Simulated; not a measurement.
# LaAl2Ge2: the cost of one run

Computed with an electronic-structure code (DFT PBE, scalar-relativistic, plane waves, PAW, unless a step's input says otherwise).

1 further run of the same task is left out (it didn't finish).

### 1 Starting point

Symmetry: P-3m1, No. 164, trigonal system. The conventional cell has a = 4.322 Å, b = 4.322 Å, c = 7.041 Å, α = 90.00°, β = 90.00°, γ = 120.00°. La (site symmetry -3m) is surrounded by 6 Ge at 3.14 Å and 6 Al at 3.57 Å. Around Al (site symmetry 3m) lie 4 Ge at 2.58 to 2.59 Å. Ge (site symmetry 3m) has 4 Al at 2.58 to 2.59 Å as nearest neighbours.

As a file:

```
La Al Ge
1.0
     4.32242    0.00000    0.00000
    -2.16121    3.74332    0.00000
     0.00000    0.00000    7.04149
La Al Ge
1 2 2
Direct
  0.00000 0.00000 0.00000
  0.33333 0.66667 0.63820
  0.66667 0.33333 0.36180
  0.33333 0.66667 0.27007
  0.66667 0.33333 0.72993
```

This cell comes from an earlier session at PBE: 22.787 Å³/atom at -0.01 GPa, on a 8×8×4 mesh.

The changes: atom 4 (Ge) moved 0.12 Å along x; atom 5 (Ge) moved 0.12 Å along x; strain e4 = +0.03, atoms carried along; strain e4 = +0.02, atoms carried along; all atoms moved at random (σ = 0.06 Å), cell strained at random (1 %); all atoms moved at random (σ = 0.03 Å), cell strained at random (1 %).

### 2 Atom 4 (Ge) moved 0.12 Å along x

input.yaml

```yaml
crystal:
  lattice:
    - [4.3224172299, 0.0, 0.0]
    - [-2.1612086149, 3.7433231268, 0.0]
    - [0.0, 0.0, 7.0414872432]
  atoms:
    - { symbol: La, position: [0.0, 0.0, 0.0] }
    - { symbol: Al, position: [0.3333333333, 0.6666666667, 0.6382024209] }
    - { symbol: Al, position: [0.6666666667, 0.3333333333, 0.3617975791] }
    - { symbol: Ge, position: [0.3610955769, 0.6666666667, 0.2700736064] }
    - { symbol: Ge, position: [0.6666666667, 0.3333333333, 0.7299263936] }
basis:
  ecutwfc: 420
  ecutrho_ratio: 4
kpoints:
  mp_grid: { grid: [8, 8, 4] }
hamiltonian:
  xc: pbe
scf:
  occupations: { method: gaussian, width: 0.05 }
output:
  forces: true
  stress: true
  eigenvalues: true
  write_density: true
  write_potential: true
  elf: true
  volumetric_format: npy
```

Launch:

```console
$ dft run input.yaml --threads 4 --pin off --max-ram 8192MiB --backend cpu --events-out ev --progress --plain --runs-dir out
```

Q: Estimate wall time and peak memory on 4 threads of Intel Xeon at 2.50GHz (Skylake/Cascade Lake), shared host.

About 42 s, with a peak of 0.67 GiB.
